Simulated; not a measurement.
Runs of the program on MoPt. Symmetry: P-6m2, No. 187, hexagonal system. Conventional cell: a = 2.821 Å, b = 2.821 Å, c = 4.527 Å, α = 90.00°, β = 90.00°, γ = 120.00°. Around Pt (site symmetry -6m2) lie 6 Mo at 2.79 Å and 6 Pt at 2.82 Å. Mo (site symmetry -6m2) is surrounded by 6 Pt at 2.79 Å and 6 Mo at 2.82 Å. The cell comes from a database or a generator and needn't be the stable form of this composition.

```csv
level,cutoff (eV),gap on the mesh (eV),pressure (GPa),relaxed volume (Å³/atom)
RPBE,420,none,0.0,15.72
PBEsol,420,none,0.0,14.98
LDA,420,none,0.0,14.72
revPBE,420,none,0.0,15.65
r2SCAN,500,none,0.0,(a)
BLYP,420,none,0.0,(b)
```

Alike in all rows: task relaxation of cell and atoms; potentials or basis built-in PAW; no spin polarisation; cell relaxed; k mesh 11 × 11 × 6; smearing fermi-dirac 0.05 eV.

Question: Fill in the values left out.

Answer: (a) 15.23; (b) 16.26.

Caveats: the plane-wave basis is chosen anew once the cell has moved, so the energies of steps on either side of that aren't comparable; the PAW data sets come from PBE, with cores solved anew for the run's functional, which leaves a small shift of forces and pressure.

A k mesh can miss the band edges, and the runs leave out spin-orbit coupling on Mo, Pt.

A gap of «none» marks a metal or a gap under the smearing width.

Runs at the PBE level aren't shown here.

Wall-clock times with 2 atoms in the input: RPBE cell relaxation, 19 s; LDA cell relaxation, 21 s; revPBE cell relaxation, 22 s; BLYP cell relaxation, 22 s; PBEsol cell relaxation, 22 s; r2SCAN cell relaxation, 52 s. They ran on 2 threads of Arm Neoverse N1. The times give a sense of scale, and aren't a controlled comparison. The hosts were shared, so the times are rough. The program was a development build.
